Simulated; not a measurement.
**Property card for FeP**

The calculation used an electronic-structure code, DFT PBE, scalar-relativistic, plane waves, PAW.

Settings: cutoff 420 eV, Γ-centred mesh 8×12×6 on the computed 8-atom cell, Gaussian smearing of 0.10 eV; collinear spin from starting moments 0.46 0.46 0.46 0.46 0 0 0 0 μB.

The structure is relaxed at this level of theory with its symmetry kept. Whether it is the stable form of this composition wasn't checked.

It takes space group Pnma (No. 62, orthorhombic). The conventional cell has a = 5.153 Å, b = 3.053 Å, c = 5.754 Å, α = 90.00°, β = 90.00°, γ = 90.00°. Fe (site symmetry m) has 6 P at 2.22 to 2.34 Å as nearest neighbours. Around P (site symmetry m) lie 6 Fe at 2.22 to 2.34 Å.

```
Volume per atom                                                   : 11.32 Å³
Formation energy from the elements' standard states (uncorrected) : -0.624 eV/atom
Kohn–Sham band gap                                                : none (metal)
Density of states at the Fermi level                              : 2.96 states/eV per cell
Löwdin character within 0.5 eV of the Fermi level                 : Fe 3d 86 %, P 3p 9 %
Bader charges (e)                                                 : Fe (4 in the cell) 0.34, P (4 in the cell) -0.34
Total moment                                                      : 1.61 μB per cell
Site moments (μB; atoms counted from 1 over the whole cell)       : Fe (atom 1) 0.42, Fe (atom 2) 0.42, Fe (atom 3) 0.42, Fe (atom 4) 0.42
```

The run saw a state lower than the one given here.

Only this magnetic start was tried.

Cost: 1 run of about 11 core-minutes, on Arm Neoverse N1 (shared hosts).